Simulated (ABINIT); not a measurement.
The system is NbC (Niobocarbide).

```
Nb C
1.0
     0.00000    2.23455    2.23455
     2.23455    0.00000    2.23455
     2.23455    2.23455    0.00000
Nb C
1 1
Cartesian
  0.0000 0.0000 0.0000
  2.2346 2.2346 2.2346
```

Base run:

| Quantity | Value |
| --- | --- |
| Program | ABINIT 10.8.3 (patched build) |
| Functional | AM05 |
| Potentials or basis | JTH PAW PBE v2.0 |
| Cutoff | 517 eV |
| k mesh | 10 × 10 × 10 |
| Occupations | fermi-dirac, width 0.05 eV |
| Spin | spin-orbit coupling, no magnetisation |

Its results: band gap on the k mesh none (metal or under the smearing width); pressure -6.1 GPa.

Task: After a change of settings the same cell gave: band gap on the k mesh none (metal or under the smearing width); pressure 12.7 GPa. Which change was it?
A. functional from AM05 to revPBE
B. functional from AM05 to PBEsol
C. spin from spin-orbit coupling, no magnetisation to no spin polarisation
D. functional from AM05 to rPW86PBE

Result: D.

Caveats: the PAW data sets were made with another functional, which shifts forces and pressure a little.

Runs at the PBE level aren't shown here.

Run times: 11 timed runs behind this (inputs of 2 atoms) needed 24 s to 2.5 min of wall time each (median 99 s), on one thread of Arm Neoverse V1 or Arm Neoverse V2. For example: AM05 band structure, 29 s; AM05 band structure with spin-orbit coupling, 2.5 min. Each time covers all that its run computed. The hosts were shared, so the times are rough.
